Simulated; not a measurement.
**LDA, PBE, PBEsol and r²SCAN on SbAs**

```
Sb As
1.0
     2.01275    1.16206    3.61233
    -2.01275    1.16206    3.61233
     0.00000   -2.32412    3.61233
Sb As
1 1
Direct
  0.50000 0.50000 0.50000
  0.00000 0.00000 0.00000
```

Atoms are numbered in the order listed.

The cell comes from COD entry 9001315, which wasn't checked; take it as a given geometry.

No spin–orbit coupling, which matters for the heavy atoms here.

One fixed cell is solved with several functionals by PAW (frozen-core files), scalar-relativistically. A positive pressure means that the functional wants a larger cell.

The PAW files were made with PBE; their cores are remade for each functional.

Sampling and basis: a Γ-centred 10×10×10 k mesh, Fermi–Dirac smearing of 0.05 eV, cutoff 420 eV, no spin polarisation.

Cutoffs: PBE 420 eV, LDA 420 eV, PBEsol 420 eV, r²SCAN 500 eV.

(1) Order the settings by the pressure that they give at this fixed cell, lowest first.
A. PBE
B. LDA
C. PBEsol
D. r²SCAN

Results:

(1) B (-5.35 GPa), C (-4.09 GPa), D (-2.63 GPa), A (-1.10 GPa).

Timing: 4 timed runs behind this (inputs of 2 atoms) took 5.5 to 29 s of wall time each, on one thread (processor not recorded). The program was a development build.
